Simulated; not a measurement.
Li2Se:

```
Se Li
1.0
     0.00000    3.00250    3.00250
     3.00250    0.00000    3.00250
     3.00250    3.00250    0.00000
Se Li
1 2
Cartesian
  0.0000 0.0000 0.0000
  4.5038 4.5038 4.5038
  1.5012 1.5012 1.5012
```

- Program: an electronic-structure code
- Task: single point
- Functional: PBEsol
- Potentials or basis: all-electron LAPW, scalar-relativistic
- Cutoff: 167 eV (chosen from the basis error)
- Basis error allowed: 0.001 eV/atom
- k mesh: 8 × 8 × 8
- Occupations: fermi-dirac, width 0.05 eV
- Spin: no spin polarisation

On this cell: pressure -1.0 GPa; largest force zero by symmetry; band gap on the k mesh 2.84 eV, indirect (least direct gap 3.23 eV).

The same run follows on a disturbed copy (atoms moved at random, drawn with an rms of 0.05 Å):

```
CELL_PARAMETERS angstrom
0.00000 3.00250 3.00250
3.00250 0.00000 3.00250
3.00250 3.00250 0.00000
ATOMIC_POSITIONS crystal
Se 0.99757 0.99080 0.00374
Li 0.75222 0.75467 0.74806
Li 0.25245 0.24241 0.26134
```

Task: What changes?

Result: The energy moves by +1.9 meV/atom; pressure -1.0 GPa; largest force 0.151 eV/Å; band gap on the k mesh 2.80 eV, indirect (least direct gap 3.20 eV).

Forces in eV/Å, atoms in the order of the input:
```
Se   0.079  0.059  0.114
Li  -0.036  0.024 -0.112
Li  -0.042 -0.084 -0.002
```

Stress tensor (GPa, compression positive):
```
-0.97  0.13 -0.10
 0.13 -0.95  0.01
-0.10  0.01 -0.97
```

A k mesh can miss the band edges.

Of two timed runs behind this (PBEsol single point; inputs of 3 atoms), the shorter took 2.3 s of wall time and the longer 26 s, on 2 threads of Arm Neoverse V2. Launch command: `dft run input.yaml --threads 2 --pin off --max-ram 8192MiB --backend cpu --events-out ev --progress --plain --runs-dir out`. The hosts were shared, so the times are rough. The program was a development build.
